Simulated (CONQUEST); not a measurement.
Ag under changes of volume

One of the cells (17.048 Å³/atom); the others are scaled copies at fixed shape and fractional positions:

```
Ag
1.0
     2.88888    0.00000    0.00000
     0.00000    2.88888    0.00000
     0.00000    0.00000    4.08550
Ag
2
Cartesian
  0.0000 0.0000 0.0000
  1.4444 1.4444 2.0427
```

```yaml
Program: CONQUEST 1.3
Functional: PBE
Potentials_or_basis: PseudoDojo NC PBE, SZ, grid of 32 × 32 × 40 points
k_mesh: 9 × 9 × 7
Occupations: fermi-dirac, width 0.05 eV
Spin: no spin polarisation
```

| volume (Å³/atom) | energy over the lowest point (meV/atom) | pressure (GPa) |
| --- | --- | --- |
| 16.025 | 258.82 | 31.3 |
| 16.366 | 197.14 | 26.8 |
| 16.707 | ? | ? |
| 17.048 | 98.57 | 19.7 |
| 17.389 | 59.92 | 16.7 |
| 17.730 | 27.17 | 14.0 |
| 18.071 | 0.00 | 11.7 |

Task: What does the run at 16.707 Å³/atom give?

Result: Energy over the lowest point 144.24 meV/atom; pressure 23.2 GPa.

Worked out: A Birch-Murnaghan fit of order 3 (a polynomial in V^(-2/3)) to the other rows has no minimum within the range. It gives 144.05 meV/atom at 16.707 Å³/atom, against the run's 144.24, and -dE/dV = 23.1 GPa, against 23.2.

Energies are extrapolated to zero smearing.

Caveats: the atomic basis is small; the basis of atomic orbitals isn't converged, which shifts pressures, moduli and gaps; the run breaks the cell's symmetry a little.

Run times: 7 timed runs behind this took 14 to 16 s of wall time each (median 16 s), on one thread of AMD EPYC 9R14 (Zen 4). Launch command: `Conquest`. The hosts were shared with other jobs, which can slow a run.
